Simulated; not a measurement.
# Calculated with an electronic-structure code: ScAlCO, single run

Launch command:

```bash
dft run input.yaml --threads 1 --pin off --max-ram 2560MiB --backend cpu --events-out ev --progress --plain --runs-dir out
```

The input file (plane waves):

```yaml
crystal:
  lattice:
    - [1.62786, 2.81953, 0.0]
    - [-1.62786, 2.81953, 0.0]
    - [0.0, -1.879687, 10.025798]
  atoms:
    - { symbol: Sc, position: [0.0, 0.0, 0.0] }
    - { symbol: Sc, position: [0.5, 0.5, 0.5] }
    - { symbol: Al, position: [0.73919, 0.73919, 0.21757] }
    - { symbol: Al, position: [0.26081, 0.26081, 0.78243] }
    - { symbol: O, position: [0.19972, 0.19972, 0.59916] }
    - { symbol: O, position: [0.80028, 0.80028, 0.40084] }
    - { symbol: C, position: [0.61816, 0.61816, 0.85448] }
    - { symbol: C, position: [0.38184, 0.38184, 0.14552] }
  symmetry: { tolerance: 0.0003 }
kpoints:
  mp_grid: { grid: [6, 6, 6], shift: [0, 0, 0] }
magnetization:
  spin_polarized: false
scf:
  occupations: { method: fermi_dirac }
  mixing: { algorithm: anderson, beta: 1.5, ndim: 1, preconditioner: none }
  max_iter: 60
hamiltonian:
  pseudopotentials: { kind: paw }
  xc: pbe
basis:
  ecutwfc: 420
output:
  forces: true
  stress: true
  eigenvalues: true
```

Origin of the cell: a database entry, scaled a little.

Output:

```
Error: invalid value for `scf.mixing.beta`: must be finite and in (0, 1]; got 1.5
```

Q: Why did it fail?

A: It holds mixing far too strong: `scf.mixing` typed as { algorithm: anderson, beta: 1.5, ndim: 1, preconditioner: none }. The program refused the input.

Time and hardware: the run behind this (8 atoms in its input) lasted 0.01 s of wall time on one thread of Arm Neoverse V2. The host was shared, and the program was a development build.
